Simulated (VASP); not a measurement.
# HCl (I4/mmm) in VASP: notebook, part 2 of 2

VASP 6.6.1.

### 3 Single point, PBE+D3(BJ) (strain +0.0200 x Voigt [1, 0, 0, 0, 0, 0], atoms carried along)

File INCAR:

```
SYSTEM = HCl
ALGO     = Fast           ! electronic algorithm
EDIFF    = 1E-7           ! SCF threshold, eV
ENCUT    = 520            ! plane-wave cutoff, eV
GGA      = PE             ! functional
ISIF     = 2              ! what is computed and relaxed
ISMEAR   = 0              ! smearing method
IVDW     = 12             ! dispersion correction
LASPH    = .True.         ! aspherical terms in the spheres
LCHARG   = .False.        ! write CHGCAR
LREAL    = .False.        ! projectors in reciprocal space
LWAVE    = .False.        ! write WAVECAR
NBANDS   = 11             ! bands
NELM     = 100            ! most SCF steps
PREC     = Accurate       ! precision mode
SIGMA    = 0.15           ! smearing width, eV
```

File KPOINTS:

```
k-points
0
Gamma
  16 16 16
  0 0 0
```

File POSCAR:

```
HCl
1.0
    0.0000000000      2.7375000000      2.7375000000
    2.7922500000      0.0000000000      2.7375000000
    2.7922500000      2.7375000000      0.0000000000
H Cl
1 1
Direct
    0.0000000000      0.0000000000      0.0000000000
    0.5000000000      0.5000000000      0.5000000000
```

Potentials or basis: VASP PAW PBE potentials, release 64 (H, Cl).

On the command line:

```
$ cat potpaw_PBE.64/H/POTCAR potpaw_PBE.64/Cl/POTCAR > POTCAR
$ mpirun -np 1 vasp_std > vasp.out
```

OUTCAR:

```text
SYSTEM = HCl
   EDIFF = 1E-7
   ENCUT = 520
   GGA = PE
   ISIF = 2
   ISMEAR = 0
   IVDW = 12
   LASPH = .True.
   LREAL = .False.
   NELM = 100
   PREC = Accurate
 IVDW          = 12

 ion  position               nearest neighbor table
   1  0.000  0.000  0.000-
   2  0.500  0.500  0.500-

  LATTYP: Found a body centered tetragonal cell.
 ALAT       =     3.8714096270
 C/A-ratio  =     1.4424978336

  Lattice vectors:

 A1 = (   2.7922500000,   0.0000000000,   2.7375000000)
 A2 = (   2.7922500000,   0.0000000000,  -2.7375000000)
 A3 = (  -2.7922500000,   2.7375000000,   0.0000000000)

Analysis of symmetry for initial positions (statically):
=====================================================================
 Subroutine PRICEL returns:
 Original cell was already a primitive cell.

 Routine SETGRP: Setting up the symmetry group for a
 body centered tetragonal supercell.

 Subroutine GETGRP returns: Found 16 space group operations
 (whereof 16 operations were pure point group operations)
 out of a pool of 16 trial point group operations.

The static configuration has the point symmetry D_4h.

Analysis of symmetry for dynamics (positions and initial velocities):
=====================================================================
 Subroutine PRICEL returns:
 Original cell was already a primitive cell.

 Routine SETGRP: Setting up the symmetry group for a
 body centered tetragonal supercell.

 Subroutine GETGRP returns: Found 16 space group operations
 (whereof 16 operations were pure point group operations)
 out of a pool of 16 trial point group operations.

The dynamic configuration has the point symmetry D_4h.

 Subroutine INISYM returns: Found 16 space group operations
 (whereof 16 operations are pure point group operations),
 and found     1 'primitive' translations

----------------------------------------------------------------------------------------

                                     Primitive cell

  volume of cell :      41.8497

  direct lattice vectors                    reciprocal lattice vectors
     0.000000000  2.737500000  2.737500000    -0.179067061  0.182648402  0.182648402
[... 121 lines left out ...]
  volume of cell :       41.85
 maximum number of plane-waves:      1146
 NGX is ok and might be reduce to    30
   NGX = 15   NGY = 15   NGZ = 15

 number of electron       8.0000001 magnetization

 Free energy of the ion-electron system (eV)
  ---------------------------------------------------
  ext. energy  EPLUGINS =         0.00000000
  ---------------------------------------------------
  free energy    TOTEN  =        -2.82799184 eV

  energy without entropy =       -2.82456766  energy(sigma->0) =       -2.82627975

 E-fermi :  -2.2878     XC(G=0):  -7.5188

 val. band max:       -2.2935922423   @ k =   0.5000   0.4375   0.0000
 cond. band min:      -2.2656676102   @ k =  -0.0625   0.4375   0.4375
 fundamental gap:      0.0279246321
 Fermi energy:        -2.2877956791

 k-point     1 :       0.0000    0.0000    0.0000
  band No.  band energies     occupation
      1     -15.4160      2.00000
      2      -2.5565      1.98870
      3      -2.4404      1.84974
      4      -2.4404      1.84974
      5      -2.4071      1.73943
      6       9.0202      0.00000
      7      10.2295      0.00000
      8      10.3759      0.00000
      9      10.3759      0.00000
     10      12.4861      0.00000
     11      12.7138      0.00000
[... 309 lines left out ...]
 k-point    24 :      -0.0625    0.0625    0.0000
  band No.  band energies     occupation
      1     -15.3841      2.00000
      2      -3.2802      2.00000
      3      -2.4906      1.94415
      4      -2.4274      1.81196
      5      -1.7308      0.00000
      6       8.7209      0.00000
      7       9.8435      0.00000
      8      10.4389      0.00000
      9      10.5184      0.00000
     10      11.5469      0.00000
     11      12.4710      0.00000

 [... further k-points ...]

------------------------ aborting loop because EDIFF is reached ----------------------------------------

 Edisp (eV)   -0.19973

 E8    (eV) :    -0.0595

  FORCE on cell =-STRESS in cart. coord.  units (eV):
  Direction    XX          YY          ZZ          XY          YZ          ZX
  --------------------------------------------------------------------------------------
  -------------------------------------------------------------------------------------
  Total      -2.28061    -2.65602    -2.65602     0.00000     0.00000    -0.00000
  in kB     -87.31099  -101.68326  -101.68326     0.00000     0.00000    -0.00000
  external pressure =      -96.89 kB  Pullay stress =        0.00 kB

 VOLUME and BASIS-vectors are now :
 -----------------------------------------------------------------------------
  energy-cutoff  :      520.00
  volume of cell :       41.85
      direct lattice vectors                 reciprocal lattice vectors
     0.000000000  2.737500000  2.737500000    -0.179067061  0.182648402  0.182648402
     2.792250000  0.000000000  2.737500000     0.179067061 -0.182648402  0.182648402
     2.792250000  2.737500000  0.000000000     0.179067061  0.182648402 -0.182648402

 POSITION                                       TOTAL-FORCE (eV/Angst)
 -----------------------------------------------------------------------------------
      0.00000      0.00000      0.00000         0.000000      0.000000     -0.000000
      2.79225      2.73750      2.73750         0.000000     -0.000000      0.000000
 -----------------------------------------------------------------------------------
    total drift:                                0.000000     -0.000000      0.000000

  FREE ENERGIE OF THE ION-ELECTRON SYSTEM (eV)
  ---------------------------------------------------
  free  energy   TOTEN  =        -3.0277199858 eV

  energy  without entropy=       -3.0242958120  energy(sigma->0) =       -3.02600790
```

OSZICAR:

```text
N       E                     dE             d eps       ncg     rms          rms(c)
DAV:   1     0.295842137372E+02    0.29584E+02   -0.31200E+03  7710   0.561E+02
DAV:   2    -0.114930114331E+01   -0.30734E+02   -0.29165E+02  9229   0.103E+02
DAV:   3    -0.326090296925E+01   -0.21116E+01   -0.21036E+01  9573   0.297E+01
DAV:   4    -0.327566066218E+01   -0.14758E-01   -0.14756E-01  9298   0.292E+00
DAV:   5    -0.327581239115E+01   -0.15173E-03   -0.15173E-03 10006   0.287E-01    0.363E+00
RMM:   6    -0.285266806930E+01    0.42314E+00   -0.25457E-01  7797   0.235E+00    0.133E+00
RMM:   7    -0.283312802000E+01    0.19540E-01   -0.17940E-02  8622   0.750E-01    0.744E-01
RMM:   8    -0.282848763521E+01    0.46404E-02   -0.21259E-02  8790   0.913E-01    0.309E-01
RMM:   9    -0.282811888973E+01    0.36875E-03   -0.85520E-04 10123   0.215E-01    0.246E-01
RMM:  10    -0.282819618536E+01   -0.77296E-04   -0.30089E-04  9437   0.107E-01    0.118E-01
RMM:  11    -0.282800755803E+01    0.18863E-03   -0.57014E-05  8687   0.587E-02    0.583E-02
RMM:  12    -0.282800274450E+01    0.48135E-05   -0.61373E-06  9845   0.204E-02    0.470E-02
RMM:  13    -0.282799193716E+01    0.10807E-04   -0.14902E-05  9997   0.218E-02    0.703E-03
RMM:  14    -0.282799174170E+01    0.19546E-06   -0.34852E-06  9995   0.117E-02    0.480E-03
RMM:  15    -0.282799183598E+01   -0.94281E-07   -0.27595E-07  9332   0.398E-03
   1 F= -.30277200E+01 E0= -.30260079E+01  d E =-.342417E-02
```

stdout:

```text
POSCAR found type information on POSCAR H Cl
 POSCAR found :  2 types and       2 ions
 scaLAPACK will be used
 LDA part: xc-table for (Slater+PW92), standard interpolation
 POSCAR, INCAR and KPOINTS ok, starting setup
 FFT: planning ... GRIDC
 FFT: planning ... GRID_SOFT
 FFT: planning ... GRID
 WAVECAR not read
 entering main loop
```

Wall time 76 s (1 thread of Intel Xeon 6975P-C (Granite Rapids), shared host); peak memory 0.27 GiB.

Results:

- Free energy: -3.0277 eV
- Pressure: -9.7 GPa
- Band gap on the k mesh: none (metal or under the smearing width)
- Dispersion energy per atom: -0.100 eV

Levels at points of the mesh, in eV from the Fermi level:
```tsv
k point	band 1	band 2	band 3	band 4	band 5	band 6	band 7	band 8
(0.00, 0.00, 0.00)	-13.13	-0.27	-0.15	-0.15	-0.12	11.31	12.52	12.66
(0.50, 0.00, 0.00)	-12.78	-2.96	-0.32	-0.30	2.09	8.06	11.16	11.31
(0.50, 0.50, 0.00)	-12.68	-1.76	-0.79	-0.70	-0.25	9.58	12.16	14.74
(0.00, 0.50, 0.50)	-12.71	-1.75	-0.71	-0.71	-0.23	9.65	11.94	14.79
```

Caveat: pairwise dispersion overbinds metals, which lowers pressure and volume.

### 4 Single point, PBE+D3(BJ) (strain -0.0100 x Voigt [1, 0, 0, 0, 0, 0], atoms carried along)

File INCAR:

```
SYSTEM = HCl
ALGO     = Fast           ! electronic algorithm
EDIFF    = 1E-6           ! SCF threshold, eV
ENCUT    = 520            ! plane-wave cutoff, eV
GGA      = PE             ! functional
ISIF     = 2              ! what is computed and relaxed
ISMEAR   = 0              ! smearing method
IVDW     = 12             ! dispersion correction
LASPH    = .TRUE.         ! aspherical terms in the spheres
LCHARG   = .FALSE.        ! write CHGCAR
LREAL    = .FALSE.        ! projectors in reciprocal space
LWAVE    = .FALSE.        ! write WAVECAR
NBANDS   = 11             ! bands
NELM     = 100            ! most SCF steps
PREC     = Accurate       ! precision mode
SIGMA    = 0.15           ! smearing width, eV
```

File KPOINTS:

```
k-points
0
G
  16 16 16
  0 0 0
```

File POSCAR:

```
HCl
1.0
    0.0000000000      2.7375000000      2.7375000000
    2.7101250000      0.0000000000      2.7375000000
    2.7101250000      2.7375000000      0.0000000000
H Cl
1 1
Direct
    0.0000000000      0.0000000000      0.0000000000
    0.5000000000      0.5000000000      0.5000000000
```

On the command line:

```
$ cat potpaw_PBE.64/H/POTCAR potpaw_PBE.64/Cl/POTCAR > POTCAR
$ mpirun -np 1 vasp_std > vasp.out
```

It took 71 s on 1 thread of Intel Xeon 6975P-C (Granite Rapids), shared host; peak memory 0.27 GiB.

It converged, with:

```
Free energy                : -3.1007 eV
Pressure                   : -9.9 GPa
Band gap on the k mesh     : none (metal or under the smearing width)
Dispersion energy per atom : -0.103 eV
```

Stress tensor (GPa, compression positive):
```
-10.41   0.00   0.00
  0.00  -9.62   0.00
  0.00   0.00  -9.62
```

Levels at points of the mesh, in eV from the Fermi level:
| k point | band 1 | band 2 | band 3 | band 4 | band 5 | band 6 | band 7 | band 8 |
| --- | --- | --- | --- | --- | --- | --- | --- | --- |
| (0.00, 0.00, 0.00) | -13.20 | -0.25 | -0.15 | -0.13 | -0.13 | 11.52 | 12.62 | 12.62 |
| (0.50, 0.00, 0.00) | -12.82 | -3.08 | -0.32 | -0.31 | 2.18 | 8.08 | 11.21 | 11.29 |
| (0.50, 0.50, 0.00) | -12.72 | -1.85 | -0.78 | -0.74 | -0.26 | 9.58 | 12.24 | 14.96 |
| (0.00, 0.50, 0.50) | -12.71 | -1.85 | -0.78 | -0.78 | -0.27 | 9.54 | 12.35 | 14.95 |

Caveat: pairwise dispersion overbinds metals, which lowers pressure and volume.

### 5 Summary

| cell | further INCAR settings | gap on the mesh (eV) | pressure (GPa) |
| --- | --- | --- | --- |
| strain +0.0350 x Voigt [1, 0, 0, 0, 0, 0], atoms carried along | ALGO = Fast; EDIFF = 1e-07; NBANDS = 11 | none | -9.6 |
| strain +0.0200 x Voigt [1, 0, 0, 0, 0, 0], atoms carried along | ALGO = Fast; EDIFF = 1e-07; NBANDS = 11 | none | -9.7 |
| strain -0.0100 x Voigt [1, 0, 0, 0, 0, 0], atoms carried along | ALGO = Fast; EDIFF = 1e-06; NBANDS = 11 | none | -9.9 |

Alike in all rows: task single point; level PBE+D3(BJ); potentials or basis VASP PAW PBE potentials, release 64 (H, Cl); no spin polarisation; k mesh 16 × 16 × 16; cutoff (eV) 520; smearing gaussian 0.15 eV.

Caveats: pairwise dispersion overbinds metals, which lowers pressure and volume.

Total energies depend on the potentials used, so only differences within one code and one set of settings carry meaning.
